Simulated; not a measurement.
# CdPd (P4/mmm), one atom moved over a plane

Level of theory: DFT r2SCAN, scalar-relativistic, plane waves, PAW. Settings: plane waves to 500 eV, k-mesh 16×16×14 (Γ-centred), Gaussian smearing 0.15 eV. No spin polarisation. Energies are free energies at this smearing, counted from the undisturbed cell; pressure is positive in compression.

Zero of the scan (as given, not relaxed at this level; it stands at 2.1 GPa, and it needn't be the usual structure):

```
Cd Pd
1.0
     3.02760    0.00000    0.00000
     0.00000    3.02760    0.00000
     0.00000    0.00000    3.63100
Cd Pd
1 1
Direct
  0.00000 0.00000 0.00000
  0.50000 0.50000 0.50000
```

Atom 1 (Cd) is moved by p along (0.707, 0.707, 0.000) and q along (0.000, 0.000, 1.000) (Å), all else fixed. Points are written (p, q).

Energy above the undisturbed cell in eV/cell (a dash: not computed):

| p \ q | -0.300 | -0.150 | 0.000 | 0.150 | 0.300 |
| --- | --- | --- | --- | --- | --- |
| -0.300 | 0.63 | 0.32 | 0.22 | 0.32 | 0.63 |
| -0.150 | 0.39 | – | ? | – | 0.39 |
| 0.000 | ? | 0.08 | 0.00 | 0.08 | ? |
| 0.150 | 0.39 | – | ? | – | 0.39 |
| 0.300 | 0.63 | 0.32 | 0.22 | 0.32 | 0.63 |

Task: Fill in the withheld energies.

Result: (-0.150, 0.000): 0.05; (0.000, -0.300): 0.31; (0.000, 0.300): 0.31; (0.150, 0.000): 0.05.

Timing: 8 of the runs behind this (r2SCAN single point; inputs of 2 atoms) needed 28 s to 1.8 min of wall time each (median 64 s), on one thread of Arm Neoverse V1 or Arm Neoverse V2. Launch command: `dft run input.yaml --threads 1 --pin off --max-ram 2560MiB --backend cpu --events-out ev --progress --plain --runs-dir out`. The hosts were shared, so the times are rough. The program was a development build.
